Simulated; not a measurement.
PbO (Litharge):

```xyz
4
Lattice="3.9900 0.0000 0.0000 0.0000 3.9900 0.0000 0.0000 0.0000 5.0100" Properties=species:S:1:pos:R:3 pbc="T T T"
Pb    1.9950    0.0000    3.8076
Pb    0.0000    1.9950    1.2024
O     1.9950    1.9950    0.0000
O     0.0000    0.0000    0.0000
```

Base run:

* Program: an electronic-structure code
* Functional: RPBE
* Potentials or basis: built-in PAW
* Cutoff: 420 eV (not typed: the program's choice for these potentials)
* k mesh: 7 × 7 × 6
* Occupations: fermi-dirac, width 0.05 eV
* Spin: no spin polarisation

Its results: band gap on the k mesh 1.46 eV, indirect (least direct gap 2.45 eV); pressure 5.6 GPa; largest force 0.155 eV/Å.

Q: After a change of settings the same cell gave: band gap on the k mesh 1.71 eV, indirect (least direct gap 2.80 eV); pressure -0.3 GPa; largest force 0.395 eV/Å. Which change was it?
A. functional from RPBE to r2SCAN0; cutoff from 420 eV (not typed: the program's choice for these potentials) to 500 eV (not typed: the program's choice for these potentials); k mesh from 7 × 7 × 6 to 4 × 4 × 3
B. functional from RPBE to LDA
C. functional from RPBE to r2SCAN; cutoff from 420 eV (not typed: the program's choice for these potentials) to 500 eV (not typed: the program's choice for these potentials)
D. functional from RPBE to PBEsol0; k mesh from 7 × 7 × 6 to 4 × 4 × 3

A: C.

r2SCAN gives the wider gap, since meta-GGAs in the generalised Kohn-Sham scheme recover part of the derivative discontinuity.

Caveats: the k mesh misses the band edges, so the gap on the mesh is wider than the one along the path; spin-orbit coupling is left out, which as a rule narrows the gap of such compounds by several tenths of an eV; the PAW data sets come from PBE, with cores solved anew for the run's functional, which leaves a small shift of forces and pressure.

Runs at the PBE level aren't shown here.

Time and hardware: 10 timed runs behind this (inputs of 4 atoms) took 4.3 s to 11 min of wall time each (median 1.8 min), on 2 threads of Intel Xeon at 2.5 GHz (Skylake/Cascade Lake). Among them: LDA single point, 4.3 s; LDA band structure, 13 s; r2SCAN band structure, 21 s; RPBE band structure, 26 s; PBEsol0 band structure, 7.6 min; r2SCAN0 band structure, 11 min. Launch command: `dft run input.yaml --threads 2 --pin off --max-ram 5632MiB --backend cpu --events-out ev --progress --plain --runs-dir out`. This isn't a like-for-like benchmark. The hosts were shared, and the program was a development build.
